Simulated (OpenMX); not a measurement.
# SiO2 (R32) in OpenMX: a series of runs, part 2 of 2

OpenMX 3.8.5.

## 3. Single point, PBE

This run uses another cell than the first one, of 15.92 Å³/atom, 1.042 times its volume.

The input, SiO2.dat:

```
System.CurrrentDirectory             ./
System.Name                          SiO2
DATA.PATH                            ./DFT_DATA13
level.of.stdout                      1
level.of.fileout                     0
Species.Number                       2
<Definition.of.Atomic.Species
  Si  Si7.0-s2p2d1           Si_PBE13
  O   O6.0-s2p2d1            O_PBE13
Definition.of.Atomic.Species>

Atoms.Number                         9
Atoms.SpeciesAndCoordinates.Unit     FRAC
<Atoms.SpeciesAndCoordinates
    1  Si    0.2843290800    0.5000000000    0.7156709200   2.000  2.000
    2  Si    0.5000000000    0.7156709200    0.2843290800   2.000  2.000
    3  Si    0.7156709200    0.2843290800    0.5000000000   2.000  2.000
    4  O     0.3335183350    0.6664816650    0.0000000000   3.000  3.000
    5  O     0.6664816650    0.0000000000    0.3335183350   3.000  3.000
    6  O     0.0000000000    0.3335183350    0.6664816650   3.000  3.000
    7  O     0.6905117700    0.5000000000    0.3094882300   3.000  3.000
    8  O     0.5000000000    0.3094882300    0.6905117700   3.000  3.000
    9  O     0.3094882300    0.6905117700    0.5000000000   3.000  3.000
Atoms.SpeciesAndCoordinates>

Atoms.UnitVectors.Unit               Ang
<Atoms.UnitVectors
     3.9755720963    2.2952976200    2.6165425814
    -3.9755720963    2.2952976200    2.6165425814
     0.0000000000   -4.5905952400    2.6165425814
Atoms.UnitVectors>

scf.XcType                           GGA-PBE
scf.SpinPolarization                 off
scf.ElectronicTemperature            580.226
scf.energycutoff                     400.0
scf.maxIter                          100
scf.EigenvalueSolver                 band
scf.Kgrid                            5 5 5
scf.Mixing.Type                      rmm-diisk
scf.Init.Mixing.Weight               0.05
scf.Min.Mixing.Weight                0.001
scf.Max.Mixing.Weight                0.3
scf.Mixing.History                   25
scf.Mixing.StartPulay                8
scf.criterion                        1.0e-8
scf.stress.tensor                    on
MD.Type                              nomd
```

Potentials or basis: OpenMX 2013 PBE set, Si7.0-s2p2d1, O6.0-s2p2d1, grid cutoff 400 Ry.

Command:

```bash
> openmx SiO2.dat -nt 1 > SiO2.std
```

SiO2.out:

```text
Required cutoff energy (Ryd) for 3D-grids = 400.0000
      Used cutoff energy (Ryd) for 3D-grids = 409.3730, 409.3730, 409.3730
  Num. of grids of a-, b-, and c-axes = 63, 63, 63

  Num.Grid1.    63
  Num.Grid2.    63
  Num.Grid3.    63

  Cell_Volume =    966.750053084543 (Bohr^3)
  GridVol     =      0.003866273353 (Bohr^3)
  Cell vectors (bohr) of the grid cell (gtv)
    gtv_a =  0.119249871585,  0.068848945461,  0.078484897084
    gtv_b = -0.119249871585,  0.068848945461,  0.078484897084
    gtv_c =  0.000000000000, -0.137697890922,  0.078484897084
    |gtv_a| =  0.158494757750
    |gtv_b| =  0.158494757750
    |gtv_c| =  0.158494757751

***********************************************************

***********************************************************
                  SCF history at MD= 1
***********************************************************

   SCF=   1  NormRD=  1.000000000000  Uele= -29.269347280377
   SCF=   2  NormRD=  5.772868384834  Uele= -28.755315406673
   SCF=   3  NormRD=  5.754711710573  Uele= -28.742676742151
   SCF=   4  NormRD=  2.930170487766  Uele= -26.784309892331
   SCF=   5  NormRD=  1.408100783878  Uele= -25.680466060173
   SCF=   6  NormRD=  0.950484519841  Uele= -25.411325656701
   SCF=   7  NormRD=  0.683303393590  Uele= -25.371453955079
   SCF=   8  NormRD=  0.487344769942  Uele= -25.384606921352
   SCF=   9  NormRD=  0.033098341401  Uele= -25.474629250151
   SCF=  10  NormRD=  0.007046444206  Uele= -25.452343391064
   SCF=  11  NormRD=  0.000791138619  Uele= -25.449566587532
   SCF=  12  NormRD=  0.000537506916  Uele= -25.449832163624
   SCF=  13  NormRD=  0.000071749653  Uele= -25.449865837763
   SCF=  14  NormRD=  0.000010271531  Uele= -25.449849257834
   SCF=  15  NormRD=  0.000001774266  Uele= -25.449850897633
   SCF=  16  NormRD=  0.000000298963  Uele= -25.449849794556
   SCF=  17  NormRD=  0.000000028073  Uele= -25.449849783225
   SCF=  18  NormRD=  0.000000002481  Uele= -25.449849778602

[... 174 lines left out ...]
      6    O      3.265169802  3.265169802   6.530339604   0.000000000
      7    O      3.271249720  3.271249720   6.542499440   0.000000000
      8    O      3.271249726  3.271249726   6.542499451   0.000000000
      9    O      3.271249808  3.271249808   6.542499616   0.000000000

 Sum of MulP: up   =    24.00000 down          =    24.00000
              total=    48.00000 ideal(neutral)=    48.00000

  Decomposed Mulliken populations

    1   Si          Up spin      Down spin     Sum           Diff
            multiple
  s           0    0.287891180  0.287891180   0.575782361   0.000000000
   sum over m      0.287891180  0.287891180   0.575782361   0.000000000
  s           1    0.045656999  0.045656999   0.091313998   0.000000000
   sum over m      0.045656999  0.045656999   0.091313998   0.000000000
   sum over m+mul  0.333548179  0.333548179   0.667096358   0.000000000
  px          0    0.184842669  0.184842669   0.369685338   0.000000000
  py          0    0.186628352  0.186628352   0.373256705   0.000000000
  pz          0    0.196046464  0.196046464   0.392092929   0.000000000
   sum over m      0.567517486  0.567517486   1.135034971   0.000000000
  px          1    0.039852728  0.039852728   0.079705456   0.000000000
  py          1    0.038962259  0.038962259   0.077924517   0.000000000
  pz          1    0.034327448  0.034327448   0.068654897   0.000000000
   sum over m      0.113142435  0.113142435   0.226284869   0.000000000
   sum over m+mul  0.680659920  0.680659920   1.361319841   0.000000000
[... 186 lines left out ...]
   sum over m      2.422018100  2.422018100   4.844036200   0.000000000
  px          1    0.001468151  0.001468151   0.002936301   0.000000000
  py          1   -0.009035509 -0.009035509  -0.018071019   0.000000000
  pz          1    0.002947917  0.002947917   0.005895833   0.000000000
   sum over m     -0.004619442 -0.004619442  -0.009238884   0.000000000
   sum over m+mul  2.417398658  2.417398658   4.834797316   0.000000000
  d3z^2-r^2   0    0.000961006  0.000961006   0.001922012   0.000000000
  dx^2-y^2    0    0.001696325  0.001696325   0.003392651   0.000000000
  dxy         0    0.002699805  0.002699805   0.005399610   0.000000000
  dxz         0    0.001137926  0.001137926   0.002275851   0.000000000
  dyz         0   -0.000259262 -0.000259262  -0.000518524   0.000000000
   sum over m      0.006235800  0.006235800   0.012471600   0.000000000
   sum over m+mul  0.006235800  0.006235800   0.012471600   0.000000000

***********************************************************
       xyz-coordinates (Ang) and forces (Hartree/Bohr)
***********************************************************

<coordinates.forces
  9
    1    Si    -0.85742  -1.48509   3.92481   0.005073136340  0.008342925855  0.000005669774
    2    Si    -0.85742   1.48509   3.92481   0.005073121713 -0.008342935081 -0.000005691101
    3    Si     1.71483   0.00000   3.92481  -0.008443999804 -0.000000017295  0.000000021328
    4     O    -1.32372   2.29530   2.61654  -0.016615142951 -0.000000002238  0.000000001301
    5     O     2.64965  -0.00127   2.61654   0.007153353917  0.014279244751 -0.000776852784
    6     O    -1.32593  -2.29402   2.61654   0.007153332634 -0.014279212341  0.000776851479
    7     O     0.75739   1.31184   3.92481   0.010196354952  0.017186397504 -0.000000102707
    8     O     0.75739  -1.31184   3.92481   0.010196350575 -0.017186397402  0.000000100300
    9     O    -1.51479   0.00000   3.92481  -0.019786509351 -0.000000003741  0.000000002411
coordinates.forces>

***********************************************************
       Fractional coordinates of the final structure
***********************************************************

     1     Si     0.28432908000000   0.50000000000000   0.71567092000000
     2     Si     0.50000000000000   0.71567092000000   0.28432908000000
     3     Si     0.71567092000000   0.28432908000000   0.50000000000000
     4      O     0.33351833500000   0.66648166500000   0.00000000000000
     5      O     0.66648166500000   0.00000000000000   0.33351833500000
     6      O     0.00000000000000   0.33351833500000   0.66648166500000
     7      O     0.69051177000000   0.50000000000000   0.30948823000000
     8      O     0.50000000000000   0.30948823000000   0.69051177000000
     9      O     0.30948823000000   0.69051177000000   0.50000000000000
```

SiO2.std:

```text
*******************************************************
 Welcome to OpenMX   Ver. 3.8.5
 Copyright (C), 2002-2014, T. Ozaki
 OpenMX comes with ABSOLUTELY NO WARRANTY.
 This is free software, and you are welcome to
 redistribute it under the constitution of the GNU-GPL.
*******************************************************
[... 265 lines left out ...]
  Uzs   =       0.000000000000
  Uzo   =       0.000000000000
  Uef   =       0.000000000000
  UvdW  =       0.000000000000
  Utot  =    -110.457433481773

*******************************************************
             MD or geometry opt. at MD = 1
*******************************************************

outputting data on grids to files...

The calculation was normally finished.
```

Results:

* Free energy: -3005.6999 eV
* Pressure: 7.5 GPa
* Largest force: 1.028 eV/Å
* Band gap on the k mesh: 6.34 eV, indirect (least direct gap 6.38 eV)
* Mulliken charges: Si +1.07; O -0.53, -0.54 e

Forces on the atoms (eV/Å):
```
Si   0.261  0.429  0.000
Si   0.261 -0.429  0.000
Si  -0.434  0.000  0.000
O   -0.854  0.000  0.000
O    0.368  0.734 -0.040
O    0.368 -0.734  0.040
O    0.524  0.884  0.000
O    0.524 -0.884  0.000
O   -1.017  0.000  0.000
```

Caveat: Mulliken charges move with the basis; an odd mesh through Γ misses points on the zone boundary, where band edges often lie; the basis of atomic orbitals isn't converged, which shifts pressures, moduli and gaps; forces of over 1 eV/Å show positions far from the minimum, so gaps and moduli don't describe the material at rest. As with any semilocal functional, this PBE gap is likely too small.

## 4. Single point, PBE

This run uses another cell than the first one, of 16.55 Å³/atom, 1.083 times its volume.

Edit SiO2.dat of step 3 so:

```diff
@@ -27,5 +27,5 @@
 <Atoms.UnitVectors
-     3.9755720963    2.2952976200    2.6165425814
-    -3.9755720963    2.2952976200    2.6165425814
-     0.0000000000   -4.5905952400    2.6165425814
+     4.0278882549    2.3255023683    2.6509747218
+    -4.0278882549    2.3255023683    2.6509747218
+     0.0000000000   -4.6510047365    2.6509747218
 Atoms.UnitVectors>
```

Command:

```bash
> openmx SiO2.dat -nt 1 > SiO2.std
```

Hardware: 1 thread of Arm Neoverse V2, shared host.

The run converged. Its results:

```yaml
Free_energy: -3005.8564 eV
Pressure: 1.4 GPa
Largest_force: 0.591 eV/Å
Band_gap_on_the_k_mesh: 6.03 eV, indirect (least direct gap 6.06 eV)
Mulliken_charges: Si +1.08; O -0.53, -0.54 e
```

Forces in eV/Å, atoms in the order of the input:
```
Si   0.305  0.506  0.000
Si   0.305 -0.506  0.000
Si  -0.524  0.000  0.000
O   -0.438  0.000  0.000
O    0.162  0.374 -0.039
O    0.162 -0.374  0.039
O    0.253  0.415  0.000
O    0.253 -0.415  0.000
O   -0.477  0.000  0.000
```

Levels at points of the mesh, in eV from the valence-band top:
```csv
k point,band 20,band 21,band 22,band 23,band 24,band 25,band 26,band 27,band 28,band 29
"(0.00, 0.00, 0.00)",-0.85,-0.85,-0.36,-0.36,-0.03,6.03,9.02,9.02,9.64,10.05
```

Caveat: Mulliken charges move with the basis; an odd mesh through Γ misses points on the zone boundary, where band edges often lie; the basis of atomic orbitals isn't converged, which shifts pressures, moduli and gaps.

## 5. Single point, PBE

This run uses another cell than the first one, of 17.19 Å³/atom, 1.125 times its volume.

Edit SiO2.dat of step 4 so:

```diff
@@ -27,5 +27,5 @@
 <Atoms.UnitVectors
-     4.0278882549    2.3255023683    2.6509747218
-    -4.0278882549    2.3255023683    2.6509747218
-     0.0000000000   -4.6510047365    2.6509747218
+     4.0788795954    2.3549422324    2.6845349266
+    -4.0788795954    2.3549422324    2.6845349266
+     0.0000000000   -4.7098844648    2.6845349266
 Atoms.UnitVectors>
```

Command:

```bash
> openmx SiO2.dat -nt 1 > SiO2.std
```

Hardware: 1 thread of Arm Neoverse V2, shared host.

It converged, with:

| Property | Result |
| --- | --- |
| Free energy | -3005.8152 eV |
| Pressure | -3.6 GPa |
| Largest force | 0.677 eV/Å |
| Band gap on the k mesh | 5.68 eV, indirect (least direct gap 5.71 eV) |
| Mulliken charges | Si +1.08; O -0.53, -0.54 e |

Forces on the atoms (eV/Å):
```
Si   0.348  0.580  0.000
Si   0.348 -0.580  0.000
Si  -0.611  0.000  0.000
O   -0.077  0.000  0.000
O   -0.017  0.062 -0.037
O   -0.017 -0.062  0.037
O    0.022  0.016  0.000
O    0.022 -0.016  0.000
O   -0.017  0.000  0.000
```

Levels at points of the mesh, in eV from the valence-band top:
| k point | band 20 | band 21 | band 22 | band 23 | band 24 | band 25 | band 26 | band 27 | band 28 | band 29 |
| --- | --- | --- | --- | --- | --- | --- | --- | --- | --- | --- |
| (0.00, 0.00, 0.00) | -0.82 | -0.82 | -0.34 | -0.34 | -0.03 | 5.68 | 8.62 | 8.62 | 9.37 | 9.87 |

Caveat: Mulliken charges move with the basis; an odd mesh through Γ misses points on the zone boundary, where band edges often lie; the basis of atomic orbitals isn't converged, which shifts pressures, moduli and gaps.

## 6. Overview

```csv
cell,gap on the mesh (eV),pressure (GPa),largest force (eV/Å)
"R32, 15.28 Å³/atom",6.62,15.0,1.66
"R32, 15.92 Å³/atom",6.34,7.5,1.03
"R32, 16.55 Å³/atom",6.03,1.4,0.59
"R32, 17.19 Å³/atom",5.68,-3.6,0.68
```

Alike in all rows: task single point; level PBE; potentials or basis OpenMX 2013 PBE set, Si7.0-s2p2d1, O6.0-s2p2d1, grid cutoff 400 Ry; no spin polarisation; k mesh 5 × 5 × 5; smearing fermi-dirac 0.05 eV.

Caveats: an odd mesh through Γ misses points on the zone boundary, where band edges often lie; the basis of atomic orbitals isn't converged, which shifts pressures, moduli and gaps; forces of over 1 eV/Å show positions far from the minimum, so gaps and moduli don't describe the material at rest (some runs).

Total energies depend on the potentials used, so only differences within one code and one set of settings carry meaning.
